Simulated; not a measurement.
GeF4:

```
CELL_PARAMETERS angstrom
-2.74250 2.74250 2.74250
2.74250 -2.74250 2.74250
2.74250 2.74250 -2.74250
ATOMIC_POSITIONS crystal
Ge 0.00000 0.00000 0.00000
F 0.00000 0.65040 0.00000
F 0.00000 0.00000 0.65040
F 0.65040 0.00000 0.00000
F 0.34960 0.34960 0.34960
```

```yaml
Program: an electronic-structure code
Task: single point
Functional: PBE
Potentials_or_basis: built-in PAW
Cutoff: "420 eV (not typed: the program's choice for these potentials)"
k_mesh: 7 × 7 × 7
Occupations: fermi-dirac, width 0.05 eV
Spin: no spin polarisation
```

On this cell: pressure 9.1 GPa; largest force 1.884 eV/Å; band gap on the k mesh 6.24 eV, indirect (least direct gap 6.59 eV).

The same run follows on a disturbed copy (atoms moved at random, drawn with an rms of 0.05 Å):

```
Ge F
1.0
    -2.74250    2.74250    2.74250
     2.74250   -2.74250    2.74250
     2.74250    2.74250   -2.74250
Ge F
1 4
Cartesian
  0.0065 0.0007 -0.0111
  1.7974 -1.7849 1.7947
  1.7674 1.8457 -1.7388
  -1.7767 1.7863 1.7418
  0.9934 0.8834 0.9342
```

**Question.** What changes?

**Answer.** The energy moves by +18.7 meV/atom; pressure 10.3 GPa; largest force 3.361 eV/Å; band gap on the k mesh 6.26 eV, indirect (least direct gap 6.55 eV).

Forces on the atoms (eV/Å):
```
Ge  -0.311 -1.588 -0.448
F   -1.491  1.478 -1.510
F   -0.848 -0.971  0.770
F    0.647 -0.822 -0.725
F    2.003  1.903  1.914
```

Stress tensor (GPa, compression positive):
```
10.35  0.94  3.45
 0.94 10.37  0.45
 3.45  0.45 10.10
```

Caveats: odd divisions of the mesh miss points on the zone boundary, where band edges often lie, so the gap on the mesh can be too wide; forces of over 1 eV/Å show positions far from the minimum, so gaps and moduli don't describe the material at rest (some runs).

A k mesh can miss the band edges.

Timing: of two timed runs behind this (PBE single point; inputs of 5 atoms), the shorter took 2.8 s of wall time and the longer 27 s, on one thread of Intel Xeon at 2.3 GHz. Launch command: `dft run input.yaml --threads 1 --pin off --max-ram 3584MiB --backend cpu --events-out ev --progress --plain --runs-dir out`. The hosts were shared, and the program was a development build.
